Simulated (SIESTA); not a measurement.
GaAs:

```
As Ga
1.0
     3.99359    0.00000    0.00000
    -1.99680    3.45855    0.00000
     0.00000    0.00000    6.58611
As Ga
2 2
Direct
  0.66667 0.33333 0.87402
  0.33333 0.66667 0.37402
  0.66667 0.33333 0.49998
  0.33333 0.66667 0.99998
```

Measurements of this composition are mostly on another form, of space group No. 216.

Base run:

| Item | Value |
| --- | --- |
| Program | SIESTA 5.4.2 |
| Functional | LDA |
| Potentials or basis | PseudoDojo 0.4 standard (LDA files) |
| Basis | DZP (energy shift 0.003 Ry; two zetas on semicore shells) |
| Grid cutoff | 800 Ry |
| Energy shift | 0.003 Ry |
| k mesh | 8 × 8 × 4 |
| Occupations | fermi-dirac, width 0.05 eV |
| Spin | no spin polarisation |

Its results: band gap on the k mesh 0.31 eV, direct; pressure -1.7 GPa; largest force 0.032 eV/Å.

Problem. After a change of settings the same cell gave: band gap on the k mesh 0.46 eV, direct; pressure 0.5 GPa; largest force 0.036 eV/Å. Which change was it?
A. functional from LDA to PBEsol; potentials or basis from PseudoDojo 0.4 standard (LDA files) to PseudoDojo 0.4 standard (PBEsol files)
B. functional from LDA to BLYP; potentials or basis from PseudoDojo 0.4 standard (LDA files) to PseudoDojo 0.4 standard (PBE files)
C. functional from LDA to vdW-DF-cx; potentials or basis from PseudoDojo 0.4 standard (LDA files) to PseudoDojo 0.4 standard (PBE files)

Solution. A.

Caveats: the basis of atomic orbitals isn't converged, which shifts pressures, moduli and gaps.

Wall times with 4 atoms in the input: LDA band structure, 96 s; PBEsol band structure, 1.8 min; BLYP band structure, 6.8 min; vdW-DF-cx band structure, 12 min. They ran on one thread of AMD EPYC 9R45 (Zen 5) or Intel Xeon at 2.5 GHz (Skylake/Cascade Lake). Launch command of the longest: `siesta GaAs.fdf > GaAs.out 2>&1`. This isn't a like-for-like benchmark. The hosts were shared with other jobs.
